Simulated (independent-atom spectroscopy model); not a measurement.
**Li₅OsO₆: X-ray fluorescence**

Material: Li₅OsO₆, density 5.232 g/cm³ (from a DFT-relaxed cell). Simulated primary fluorescence of a thick homogeneous sample (Sherman equation, xraylib cascade cross sections); no secondary enhancement or detector response. Only a fixed set of main lines is modelled (Kα, Kβ; from Sc Lℓ, Lη, Lα, Lβ1-4,6,15, Lγ1-3; from Gd Mα and Mβ, which are rough), and Siegbahn partners within 80 eV are merged at their weighted mean. Lines under 1 keV or 0.3 % are left out.

Conditions: 12 keV photons, incidence 90°, take-off 30° from the surface.

```
energy (keV)  assignment  relative intensity  depth (μm)
       1.909    Os Mα1,2                 1.8         1.0
       1.977       Os Mβ                0.33        0.85
       7.822       Os Lℓ                 3.9         5.7
       8.904    Os Lα1,2               100.0         7.1
      10.217      Os Lβ6                 1.4         8.7
      10.596   Os Lβ2,15                23.4         9.2
```

The depth is the 1/e sampling depth of each line in this geometry.

No peak is listed for Li, O: its lines are not excited, lie outside the range or fall under the cut.
